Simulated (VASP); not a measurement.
**NbTe4: relaxation of cell and atoms with LDA**

NbTe4:

```
CELL_PARAMETERS angstrom
6.44613 0.00000 0.00000
0.00000 6.44613 0.00000
0.00000 0.00000 6.72939
ATOMIC_POSITIONS crystal
Nb 0.00000 0.00000 0.25000
Nb 0.00000 0.00000 0.75000
Te 0.14607 0.32584 0.00000
Te 0.67416 0.14607 0.00000
Te 0.85393 0.67416 0.00000
Te 0.32584 0.85393 0.00000
Te 0.85393 0.32584 0.50000
Te 0.32584 0.14607 0.50000
Te 0.14607 0.67416 0.50000
Te 0.67416 0.85393 0.50000
```

```json
{
 "Program": "VASP 6.6.1",
 "Task": "relaxation of cell and atoms",
 "Functional": "LDA",
 "Potentials or basis": "VASP PAW LDA potentials, release 64 (Nb_sv, Te)",
 "Cutoff": "600 eV",
 "k mesh": "6 × 6 × 6",
 "Occupations": "methfessel-paxton, width 0.1 eV",
 "Spin": "no spin polarisation",
 "Further INCAR settings": "ALGO = Normal; EDIFF = 1e-07; IBRION = 2; EDIFFG = -0.005; NSW = 90; ISIF = 3"
}
```

The relaxed volume is 27.94 Å³/atom and the relaxed cell is a = 6.444 Å, b = 6.444 Å, c = 6.728 Å, α = 90.00°, β = 90.00°, γ = 90.00°. The space group after relaxing (to 0.05 Å) is P4/mcc (No. 124), the energy gained by relaxing is 0.0 meV/atom and the ionic steps are 4. The pressure after relaxing is 0.0 GPa and the band gap on the k mesh is none (metal or under the smearing width).

Forces in eV/Å, atoms in the order of the input:
```
Nb   0.000  0.000  0.000
Nb   0.000  0.000  0.000
Te   0.003  0.000  0.000
Te   0.000  0.003  0.000
Te  -0.003  0.000  0.000
Te   0.000 -0.003  0.000
Te  -0.003  0.000  0.000
Te   0.000  0.003  0.000
Te   0.003  0.000  0.000
Te   0.000 -0.003  0.000
```

Final structure:
```
Nb Te
1.0
     6.44376    0.00000    0.00000
     0.00000    6.44376    0.00000
     0.00000    0.00000    6.72798
Nb Te
2 8
Direct
  0.00000 0.00000 0.25000
  0.00000 0.00000 0.75000
  0.14625 0.32598 0.00000
  0.67402 0.14625 0.00000
  0.85375 0.67402 0.00000
  0.32598 0.85375 0.00000
  0.85375 0.32598 0.50000
  0.32598 0.14625 0.50000
  0.14625 0.67402 0.50000
  0.67402 0.85375 0.50000
```

Levels at points of the mesh, in eV from the Fermi level:
```csv
k point,band 35,band 36,band 37,band 38,band 39,band 40
"(0.00, 0.00, 0.00)",-1.45,-0.55,-0.09,0.86,0.86,1.21
"(0.50, 0.00, 0.00)",-1.33,-1.13,-0.28,0.51,0.60,0.91
"(0.50, 0.50, 0.00)",-1.74,-1.74,-1.20,0.04,0.91,1.05
"(0.00, 0.00, 0.50)",-0.96,-0.96,0.18,0.18,1.12,1.12
"(0.50, 0.00, 0.50)",-0.89,-0.89,0.31,0.31,0.49,0.49
"(0.50, 0.50, 0.50)",-1.85,-1.85,-0.21,-0.21,0.63,0.63
```

Wall time 10 min on 4 MPI ranks on Intel(R) Xeon(R) Platinum 8259CL CPU @ 2.50GHz (Skylake/Cascade Lake) (shared host), peak memory 0.65 GiB a rank.

Spin-orbit coupling is left out, which matters for the levels of Te.
